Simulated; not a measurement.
# TaP (I4_1md): a series of runs, part 2 of 2

The steps go on from the part before.

### Step 3. Band structure, PBEsol

input.yaml reads:

```yaml
crystal:
  lattice:
    - [-1.6624996, 1.6624996, 5.70069652]
    - [1.6624996, -1.6624996, 5.70069652]
    - [1.6624996, 1.6624996, -5.70069652]
  atoms:
    - { symbol: Ta, position: [0.74958442, 0.74958442, 0.0] }
    - { symbol: Ta, position: [0.49958442, 0.99958442, 0.5] }
    - { symbol: P, position: [0.16641757, 0.16641757, 0.0] }
    - { symbol: P, position: [0.91641757, 0.41641757, 0.5] }
kpoints:
  mp_grid: { grid: [11, 11, 11] }
  band_path:
    path:
      - [0.0, 0.0, 0.0]
      - [-0.5, 0.5, 0.0]
      - [-0.5, 0.5, -0.0425243085]
      - [-0.2712621542, 0.2712621542, -0.2712621542]
      - [0.0, 0.0, 0.0]
      - [0.5, 0.5, -0.5]
      - [0.2712621542, 0.7287378458, -0.7287378458]
      - [0.0, 0.5, -0.5]
    npoints: 8
scf:
  occupations: { method: fermi_dirac, width: 0.05 }
hamiltonian:
  xc: pbesol
  pseudopotentials:
    kind: all_electron
    lapw: { basis_error: 0.002 }
    relativity: none
output:
  forces: true
  stress: true
  eigenvalues: true
```

Potentials or basis: all-electron LAPW, non-relativistic.

The run is started by

```
> dft run input.yaml --threads 2 --pin off --max-ram 8192MiB --backend cpu --events-out ev --progress --plain --runs-dir out
```

It took 3.1 min on 2 threads of Intel Xeon at 2.50GHz (Skylake/Cascade Lake), shared host; peak memory 0.89 GiB.

It converged, with:

| Quantity | Value |
| --- | --- |
| Free energy | -823996.1675 eV |
| Pressure | 3.9 GPa |
| Largest force | 0.090 eV/Å |
| Band gap along the path | none (metal or under the smearing width) |

Forces in eV/Å, atoms in the order of the input:
```
Ta   0.000  0.000 -0.090
Ta   0.000  0.000 -0.090
P    0.000  0.000  0.090
P    0.000  0.000  0.090
```

Stress tensor (GPa, compression positive):
```
4.33 0.00 0.00
0.00 4.33 0.00
0.00 0.00 2.92
```

Levels at the corners of the path, in eV from the Fermi level:
| point | band 46 | band 47 | band 48 | band 49 | band 50 | band 51 | band 52 | band 53 | band 54 | band 55 |
| --- | --- | --- | --- | --- | --- | --- | --- | --- | --- | --- |
| Γ | -2.32 | -2.32 | -1.91 | -1.39 | -1.39 | 0.94 | 1.83 | 2.95 | 3.46 | 3.46 |
| X | -4.70 | -2.88 | -2.88 | -0.33 | -0.33 | 3.41 | 3.41 | 3.50 | 3.50 | 4.45 |
| Y | -4.65 | -2.86 | -2.86 | -0.38 | -0.38 | 3.14 | 3.14 | 3.58 | 3.58 | 4.44 |
| S | -3.29 | -2.42 | -2.31 | -1.53 | -0.20 | 0.15 | 1.82 | 2.65 | 2.99 | 3.58 |
| Γ | -2.32 | -2.32 | -1.91 | -1.39 | -1.39 | 0.94 | 1.83 | 2.95 | 3.46 | 3.46 |
| Z | -2.94 | -2.88 | -2.88 | -0.40 | -0.40 | 1.35 | 1.35 | 2.60 | 2.60 | 3.97 |
| S1 | -3.29 | -2.42 | -2.31 | -1.53 | -0.20 | 0.15 | 1.82 | 2.65 | 2.99 | 3.58 |
| N | -3.39 | -2.45 | -1.88 | -1.67 | -0.11 | 0.06 | 1.44 | 2.68 | 3.00 | 3.73 |

Caveat: relativity is left out, which matters for the heavier elements; spin-orbit coupling is left out, which moves the levels of the heavy elements.

### Step 4. Band structure, PBEsol

Changes to input.yaml since step 3:

```diff
@@ -27,6 +27,3 @@
   xc: pbesol
-  pseudopotentials:
-    kind: all_electron
-    lapw: { basis_error: 0.002 }
-    relativity: none
+  pseudopotentials: { kind: all_electron, datasets: crystal }
 output:
```

Potentials or basis: all-electron PAW datasets made for the crystal.

The run is started by

```
> dft run input.yaml --threads 2 --pin off --max-ram 8192MiB --backend cpu --events-out ev --progress --plain --runs-dir out
```

The program printed:

```text
Warning: RAYON_NUM_THREADS=2 ignored (pool sized by the plan → 2); use --threads N
basis.fft_grid_basis auto: the FFT boxes are laid along the combinations [[1, 0, 1], [0, 1, 1], [0, 0, 1]] of the cell's own vectors, 3.325, 3.325 and 6.167 Å long. The dense box has 24×24×45 points. Along the cell's own vectors, as sized, it would have 45×45×45, 3.52 times as many. Of the 8 symmetry operations that the crystal satisfies within crystal.symmetry.tolerance (time reversal apart; of a slab, those that keep its plane) the dense box along the cell's own vectors carries 8, and the one as laid loses 6 of those. basis.fft_grid_basis: typed keeps the cell's own vectors: state it where this run's energies or levels are differenced outside the engine with another run's, or held beside a run that keeps those vectors.
hamiltonian.pseudopotentials.datasets: crystal makes datasets for this crystal and solves the spheres of its atoms anew in each pass: cutoff 420.0 eV, the density's 1680.0 eV; for an error of 0.50 meV an atom under PBE, 2.0 meV for the cell; an energy difference from a run of another recipe may be off by several times the error for the cell, under r2SCAN by more, where some 0.1 meV an atom stays at smaller errors; P in spheres of 1.148 Å, 5 of its electrons in bands; Ta in spheres of 1.376 Å, 27 of its electrons in bands
band count auto-derived: 43 (N_el = 64.0; filled up to band 32; 39 by the electrons, moments and atoms)
Engine: dft, x86_64-unknown-linux-gnu
Pseudopotentials: kind: all_electron
Pseudopotential: Ta, paw, valence charge 27, recommended cutoff 420 eV (normal), crystal/all_electron/pbesol/scalar/gaussian/Ta, Koelling and Harmon's equation, gaussian nucleus
Pseudopotential: P, paw, valence charge 5, recommended cutoff 420 eV (normal), crystal/all_electron/pbesol/scalar/gaussian/P, Koelling and Harmon's equation, gaussian nucleus
Functional definition: PBEsol
  exchange = pbesol_x
  correlation = pbesol_c
Crystal: 4 atoms, lattice volume = 63.025 Å³
Basis set: ecut = 420 eV, 1215 PW (Γ), FFT grids on a1+a3, a2+a3, a3, exchange–correlation on 48×48×90 points (8 copies of the dense FFT grid, shifted against one another)
Bands: 43, of which v1, the nominal top of the filled ones, is band 32 counted from 1 (31 counted from 0)
Symmetry: 8 space group operations
Space group: I41md (ITA 109), of the structure as read, at distance tolerance 4.0e-5 Å
k-points: 126 of 1331 (time reversal used)
Non-local potential: Ta, projectors of the file, l = 0: 2, l = 1: 2, l = 2: 1, l = 3: 2
Non-local potential: P, projectors of the file, l = 0: 1, l = 1: 1
PAW form: soft (Blöchl's): semilocal exchange-correlation on the pseudo side does not see the compensation charge
PAW one-centre angular grid: Ta, 590 points (default); XC on its mesh's 1823 points in the sphere
PAW one-centre angular grid: P, 110 points (default); XC on its mesh's 1931 points in the sphere
[... 29 lines left out ...]
In the spheres:  the bands' charges fall short by 1.6e-7 e at most (sound up to 1e-3)
Fermi energy:    20.020452 eV
--- Per-component energies (eV) ---
  E_band       = -58.330970
  E_kinetic    = 667.120339
  E_local      = -9591.589548  (includes V_loc(G=0)·N_el)
  E_nonlocal   = -5427.938556
  E_hartree    = 4891.571679
  E_xc         = -282.961966
  E_vxc        = -366.740369  (∫ρ·V_xc dr)
  E_paw        = -884564.018072  (= ΣΔE_a)
  E_vpaw       = -32651.409221  (= ΣTr[D̂ρ^β])
  E_ewald      = -10698.849281
  E_smearing   = -0.004071  (= −TS)
  E_closure    = 37529.099666  (closes the sum)
  Σ components = -867477.569809   (vs F -867477.569809, Δ=0.00e0)
  The terms above E_closure are by the made datasets' own strengths, without shells solved beside the bands.
--- Forces (eV/Å), atoms counted from 1 ---
  atom   1  Ta     0.00000000    -0.00000000    -0.01262176
  atom   2  Ta     0.00000000     0.00000000    -0.01262176
  atom   3  P     -0.00000000    -0.00000000     0.01281223
  atom   4  P      0.00000000    -0.00000000     0.01281223
  max |Σ_I F_I| component: 3.81e-4 eV/Å
--- Stress (GPa, compression-positive) ---
       -4.028397       0.000000      -0.000000
        0.000000      -4.028397       0.000000
       -0.000000      -0.000000      -4.589279
  P = ⅓ Tr σ = -4.2154 GPa (-42.154 kbar)
--- Band table (eV; the first three rows and the last of 126) ---
  k-point 0: bands = ["-47.9315", "-47.9157", "-14.6337", "-14.4792", "-14.4792", "-14.3401", "-14.3401", "-14.3022", "0.2115", "0.2144", "0.2196", "0.2196", "0.2235", "0.2235", "0.2274", "0.2276", "0.2276", "0.2355", "0.2410", "0.2488", "0.2557", "0.2557", "6.3633", "9.1704", "12.9972", "16.6591", "17.5277", "17.5277", "17.5358", "18.0484", "18.4305", "18.4305", "21.0881", "22.0341", "22.6067", "23.2275", "23.3928", "23.3928", "24.3974"]
  k-point 1: bands = ["-47.9300", "-47.9148", "-14.6246", "-14.4983", "-14.4936", "-14.3597", "-14.3546", "-14.3003", "0.2124", "0.2151", "0.2198", "0.2198", "0.2231", "0.2232", "0.2265", "0.2272", "0.2279", "0.2350", "0.2420", "0.2493", "0.2550", "0.2550", "6.6109", "9.2703", "13.1267", "16.2821", "17.2115", "17.2970", "17.3038", "17.8960", "18.5572", "18.7425", "20.6747", "21.3729", "22.7477", "22.8918", "23.6206", "23.9746", "24.3368"]
  k-point 2: bands = ["-47.9260", "-47.9127", "-14.6059", "-14.5476", "-14.5254", "-14.4054", "-14.3919", "-14.3031", "0.2150", "0.2166", "0.2191", "0.2202", "0.2220", "0.2225", "0.2259", "0.2270", "0.2277", "0.2336", "0.2445", "0.2506", "0.2534", "0.2535", "7.2930", "9.4751", "13.6109", "15.3558", "16.1100", "16.5951", "16.7862", "18.1194", "19.0521", "19.1960", "20.3311", "20.4664", "22.2978", "23.4907", "24.1090", "24.4992", "24.5897"]
  k-point 125: bands = ["-47.9232", "-47.9229", "-14.5130", "-14.4835", "-14.4700", "-14.4598", "-14.3489", "-14.3321", "0.2117", "0.2125", "0.2204", "0.2218", "0.2223", "0.2239", "0.2247", "0.2251", "0.2312", "0.2314", "0.2465", "0.2471", "0.2564", "0.2573", "7.5558", "7.5817", "15.3608", "15.4703", "16.5036", "16.8215", "17.0920", "17.5100", "18.8032", "19.3473", "21.1228", "21.9731", "22.3978", "22.8520", "23.7027", "23.8374", "24.3536"]
```

It took 3.7 min on 2 threads of Intel Xeon at 2.50GHz (Skylake/Cascade Lake), shared host; peak memory 1.8 GiB.

What came out:

* Free energy: -867477.5698 eV
* Pressure: -4.2 GPa
* Largest force: 0.013 eV/Å
* Band gap along the path: none (metal or under the smearing width)

Forces on the atoms (eV/Å):
```
Ta   0.000  0.000 -0.013
Ta   0.000  0.000 -0.013
P    0.000  0.000  0.013
P    0.000  0.000  0.013
```

Levels at the corners of the path, in eV from the Fermi level:
```tsv
point	band 30	band 31	band 32	band 33	band 34	band 35
Γ	-1.97	-1.59	-1.59	1.07	2.01	2.59
X	-3.23	-0.99	-0.99	3.48	3.48	3.65
Y	-3.20	-1.01	-1.01	3.22	3.22	3.55
S	-2.48	-1.84	-0.12	0.08	1.96	2.52
Γ	-1.97	-1.59	-1.59	1.07	2.01	2.59
Z	-2.96	-0.85	-0.85	1.50	1.50	2.80
S1	-2.48	-1.84	-0.12	0.08	1.96	2.52
N	-2.36	-1.73	-0.25	0.14	1.53	2.56
```

Caveat: spin-orbit coupling is left out, which moves the levels of the heavy elements.

### Step 5. Band structure, PBEsol

Changes to input.yaml since step 4:

```diff
@@ -27,3 +27,6 @@
   xc: pbesol
-  pseudopotentials: { kind: all_electron, datasets: crystal }
+  pseudopotentials:
+    kind: all_electron
+    lapw: { basis_error: 0.002 }
+    dirac_shells: { P: ["2p"], Ta: ["4p", "4d"] }
 output:
```

Potentials or basis: all-electron LAPW, inner shells corrected to Dirac's equation.

The run is started by

```
> dft run input.yaml --threads 2 --pin off --max-ram 8192MiB --backend cpu --events-out ev --progress --plain --runs-dir out
```

Run time: 3.2 min. Hardware: 2 threads of Intel Xeon at 2.50GHz (Skylake/Cascade Lake), shared host; peak memory 0.91 GiB.

Results (log left out):

```yaml
Free_energy: -868633.1430 eV
Pressure: -4.2 GPa
Largest_force: 0.013 eV/Å
Band_gap_along_the_path: none (metal or under the smearing width)
```

Forces on the atoms (eV/Å):
```
Ta   0.000  0.000 -0.013
Ta   0.000  0.000 -0.013
P    0.000  0.000  0.013
P    0.000  0.000  0.013
```

Stress tensor (GPa, compression positive):
```
-3.97  0.00  0.00
 0.00 -3.97  0.00
 0.00  0.00 -4.54
```

Levels at the corners of the path, in eV from the Fermi level:
```tsv
point	band 46	band 47	band 48	band 49	band 50	band 51	band 52	band 53	band 54	band 55
Γ	-2.49	-2.48	-1.97	-1.59	-1.59	1.07	2.01	2.59	3.21	3.37
X	-5.12	-3.23	-3.23	-0.98	-0.98	3.48	3.48	3.65	3.65	4.31
Y	-5.06	-3.20	-3.20	-1.01	-1.01	3.22	3.22	3.56	3.56	4.31
S	-3.45	-2.53	-2.48	-1.84	-0.12	0.08	1.96	2.52	3.01	3.37
Γ	-2.49	-2.48	-1.97	-1.59	-1.59	1.07	2.01	2.59	3.21	3.37
Z	-3.03	-2.96	-2.96	-0.85	-0.85	1.50	1.50	2.80	2.80	3.68
S1	-3.45	-2.53	-2.48	-1.84	-0.12	0.08	1.96	2.52	3.01	3.37
N	-3.48	-2.51	-2.36	-1.73	-0.25	0.14	1.53	2.56	3.05	3.70
```

Caveat: spin-orbit coupling is left out, which moves the levels of the heavy elements.

### Step 6. Overview

```tsv
potentials or basis	cutoff (eV)	basis error allowed	pressure (GPa)	largest force (eV/Å)
all-electron LAPW, scalar-relativistic	235	0.002 eV/atom	-4.2	0.01
all-electron LAPW, non-relativistic	232	0.002 eV/atom	3.9	0.09
all-electron PAW datasets made for the crystal	420	-	-4.2	0.01
all-electron LAPW, inner shells corrected to Dirac's equation	235	0.002 eV/atom	-4.2	0.01
```

Alike in all rows: task band structure; level PBEsol; no spin polarisation; cell as given; k mesh 11 × 11 × 11; smearing fermi-dirac 0.05 eV.

Caveats: spin-orbit coupling is left out, which moves the levels of the heavy elements; relativity is left out, which matters for the heavier elements (some runs).

Compare energies only between runs with the same functional and basis.
